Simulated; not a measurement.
⁴³Ca NMR of the central transition in Ca2Ga2SiO7

Cell: a computed structure from the Materials Project (it need not be an observed phase).

Space group P2_1 (No. 4); a = 5.1685, b = 7.8936, c = 7.9185 Å, β = 90.12°.

| site | Wyckoff | site symmetry | x | y | z |
| --- | --- | --- | --- | --- | --- |
| Ca1 | 2a | 1 | 0.5168 | 0.3429 | 0.9227 |
| Ca3 | 2a | 1 | 0.5144 | 0.6642 | 0.6024 |
| Ga5 | 2a | 1 | 0.0002 | 0.5015 | 0.2511 |
| Ga7 | 2a | 1 | 0.9651 | 0.1430 | 0.1070 |
| Si | 2a | 1 | 0.9460 | 0.8571 | 0.3940 |
| O11 | 2a | 1 | 0.1926 | 0.4888 | 0.7423 |
| O13 | 2a | 1 | 0.1981 | 0.4059 | 0.4243 |
| O15 | 2a | 1 | 0.2175 | 0.5869 | 0.0890 |
| O17 | 2a | 1 | 0.7810 | 0.3375 | 0.1693 |
| O19 | 2a | 1 | 0.8046 | 0.6731 | 0.3497 |
| O21 | 2a | 1 | 0.3126 | 0.1395 | 0.1152 |
| O23 | 2a | 1 | 0.2578 | 0.8596 | 0.3956 |

One atom of each set is listed.

Computed with an electronic-structure code: DFT, r2SCAN, plane waves and PAW, scalar-relativistic, 500 eV cutoff, Γ-centred 5×3×3 k-points, Fermi–Dirac smearing 0.02 eV.

⁴³Ca has I = 7/2 and Q = -40.80 mb (Pyykkö 2018); at 16.4 T its Larmor frequency is ν₀ = 47.1 MHz. Only the quadrupole interaction is simulated: positions count from each site's isotropic chemical shift, and J coupling is left out, as are shift anisotropy and dipolar coupling, which fast spinning averages.

(1) Give C_Q, η, the quadrupolar product P_Q = |C_Q|(1 + η²/3)^½, the second-order isotropic shift and the breadth of the pattern (fast magic-angle spinning) for each Ca site.

Answers

(1) 

| site | first shell | C_Q (MHz) | η | P_Q (MHz) | δ_QIS (ppm) | breadth (kHz) |
| --- | --- | --- | --- | --- | --- | --- |
| Ca1 | 8 O at 2.38–3.03 Å | 3.45 | 0.32 | 3.50 | -14.2 | 1.53 |
| Ca3 | 8 O at 2.41–2.97 Å | 2.77 | 0.44 | 2.86 | -9.43 | 1.03 |

δ_QIS = −(ν_Q²/30ν₀²)[I(I+1) − 3/4](1 + η²/3) × 10⁶ ppm with ν_Q = 3|C_Q|/[2I(2I−1)]; it falls as 1/B₀² in ppm, and the breadth as 1/B₀ in kHz.

At this cell the principal stresses reach 5 GPa in size with r2SCAN, which can matter for small gradients. The largest force is 0.5 eV/Å, so the atoms aren't at the calculated equilibrium and relaxing them would move these values.

Timing: a run of the calculation behind this (24 atoms in its input) took 2.4 min of wall time on one thread of AMD EPYC 7R13 (Zen 3). Launch command: `dft run input.yaml --threads 1 --pin off --max-ram 2560MiB --backend cpu --events-out ev --progress --plain --runs-dir out`. The host was shared with other jobs. The program was a development build.
